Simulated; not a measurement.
## TaNO and a variant

Base: an entry of the Crystallography Open Database (COD), ions relaxed with PBE at fixed cell.

```
Ta N O
1.0
     6.49310   -1.94545    0.00000
     6.49310    1.94545    0.00000
    -2.01263    0.00000    6.41719
Ta N O
4 4 4
Direct
  0.60279 0.60279 0.20760
  0.39721 0.39721 0.79240
  0.31029 0.31029 0.19477
  0.68971 0.68971 0.80523
  0.75950 0.75950 0.14821
  0.24050 0.24050 0.85179
  0.44546 0.44546 0.13675
  0.55454 0.55454 0.86325
  0.13382 0.13382 0.21104
  0.86618 0.86618 0.78896
  0.35975 0.35975 0.49327
  0.64025 0.64025 0.50673
```

Atoms are numbered from 1 in the order listed; like atoms form one site, named after its first atom.

Level of theory: DFT, PBE, plane waves and PAW, scalar-relativistic, 420 eV cutoff, Γ-centred 8×8×5 k-points, Fermi–Dirac smearing 0.02 eV.

Gradients in 10²¹ V/m²:

```tsv
site	atoms	V_zz base	η base	V_zz variant	η variant
Ta1	1, 2	-5.77	0.34	-11.95	0.71
Ta3	3, 4	13.72	0.16	18.03	0.79
N5	5, 6	-0.54	0.34	-0.60	0.03
N7	7, 8	-1.91	0.80	1.88	0.81
O9	9, 10	-2.76	0.84	-3.18	0.67
O11	11, 12	1.24	0.57	-0.51	0.59
```

Problem. Which change was made?
A. volume scaled by 1.06, ions relaxed
B. volume scaled by 0.98, ions relaxed
C. z compressed by 3 %, ions relaxed
D. z stretched by 3 %, ions relaxed

Solution. C. The largest change of V_zz along a kept axis is on Ta3, from 13.72 to 18.03. The whole tensor moves most on Ta1, by 12.45 along its most changed direction. In per cent, |V_zz| changes by +31 on Ta, +12 on N, +15 on O (all sites that start above 0.5, bar those whose gradient vanishes or changes sign or whose main axis turns by over 40°). Where |V_zz| stays above 0.1 and the axes keep their order, η moves most on Ta3, from 0.16 to 0.79. On Ta1, N7, O11 the largest principal value lies along another axis in the second run, so the two V_zz can't be compared directly.

Without spin–orbit coupling the gradients at and beside Ta can be off by some per cent, at some sites by more. With these PAW files V_zz is typically within 2 to 3 % of all-electron values, but misses above 10 % occur on Ta.
For the base: At this cell the principal stresses reach 5 GPa in size with PBE, which can matter for small gradients.
For the variant: At this changed cell the PBE pressure is 11 GPa.

Cost: 5 timed runs behind this (inputs of 12 atoms) needed 31 to 64 s of wall time each (median 53 s), on 4 threads of Intel Xeon 6975P-C (Granite Rapids). Launch command: `dft run input.yaml --threads 4 --pin off --max-ram 8192MiB --backend cpu --events-out ev --progress --plain --runs-dir out`. The hosts were shared, so the times are rough. The program was a development build.
